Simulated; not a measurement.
NbRh: the effect of functional

The system is NbRh.

```
CELL_PARAMETERS angstrom
2.80359 0.00000 0.00000
0.00000 2.80359 0.00000
0.00000 0.00000 3.75752
ATOMIC_POSITIONS crystal
Rh 0.50000 0.50000 0.50000
Nb 0.00000 0.00000 0.00000
```

The cell isn't the ideal one: volume scaled by 0.96.

Alike in all runs:

- Program: an electronic-structure code
- Task: single point
- Potentials or basis: all-electron LAPW, scalar-relativistic
- Cutoff: 254 eV (chosen from the basis error)
- Basis error allowed: 0.001 eV/atom
- k mesh: 9 × 9 × 7
- Occupations: fermi-dirac, width 0.05 eV
- Spin: no spin polarisation

```csv
functional,pressure (GPa)
LDA,4.4
PBEsol,9.6
r2SCAN,?
```

**Question.** What does the run with functional r2SCAN give?

**Answer.** Pressure 14.9 GPa.

Time and hardware: 3 timed runs behind this (inputs of 2 atoms) took 18 to 21 s of wall time each, on one thread of AMD EPYC 7R43 (Zen 3). The hosts were shared, and the program was a development build.
